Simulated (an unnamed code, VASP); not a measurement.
InP in VASP and in the unnamed code

File INCAR:

```
SYSTEM = InP
  ALGO = Fast
  EDIFF = 1E-6
  ENCUT = 520
  GGA = PE
  ISIF = 2
  ISMEAR = 0
  LASPH = .TRUE.
  LCHARG = .FALSE.
  LREAL = .FALSE.
  LWAVE = .FALSE.
  NBANDS = 16
  NELM = 100
  PREC = Accurate
  SIGMA = 0.05
```

Contents of KPOINTS:

```
k-points
0
G
  8 8 8
  0 0 0
```

The input POSCAR:

```
InP
1.0
    0.0000000000      2.9305000000      2.9305000000
    2.9305000000      0.0000000000      2.9305000000
    2.9305000000      2.9305000000      0.0000000000
In P
1 1
Direct
    0.0000000000     -0.0341238696      0.0000000000
    0.7500000000      0.7500000000      0.7500000000
```

Input for the unnamed code:

```yaml
crystal:
  lattice:
    - [0.0, 2.9305, 2.9305]
    - [2.9305, 0.0, 2.9305]
    - [2.9305, 2.9305, 0.0]
  atoms:
    - { symbol: In, position: [0.0, -0.0341238696, 0.0] }
    - { symbol: P, position: [0.75, 0.75, 0.75] }
basis:
  ecutwfc: 420
kpoints:
  mp_grid: { grid: [8, 8, 8] }
hamiltonian:
  xc: pbe
scf:
  occupations: { method: gaussian, width: 0.05 }
output:
  forces: true
  stress: true
  eigenvalues: true
```

Alike in both runs: task single point; functional PBE; k mesh 8 × 8 × 8; occupations gaussian, width 0.05 eV; no spin polarisation.

```csv
,VASP,unnamed code
version,VASP 6.6.1,unnamed code
potentials or method,"VASP PAW PBE potentials, release 64 (In_d, P)","scalar-relativistic, plane waves, PAW"
plane-wave cutoff (eV),520,420
valence electrons in the cell,18,18
```

|  | VASP | unnamed code | unnamed code less VASP |
| --- | --- | --- | --- |
| gap on the k mesh at the Fermi level (eV) | 0.50 | 0.50 | +0.001 |
| least direct gap on the mesh (eV) | 0.50 | 0.50 | +0.001 |
| pressure (GPa) | 3.8 | 3.8 | +0.09 |
| largest component of the traceless stress (GPa) | 2.81 | 2.85 | +0.036 |
| rms of the force components (eV/Å) | 0.693 | 0.699 | +0.0059 |

Atom by atom the forces differ by 0.006 eV/Å (rms over components). The functional is the same, so the differences come from potentials, cutoffs and numerics.

Caveats: spin-orbit coupling is left out, which moves the levels of the heavy elements; forces of over 1 eV/Å show positions far from the minimum, so gaps and moduli don't describe the material at rest.
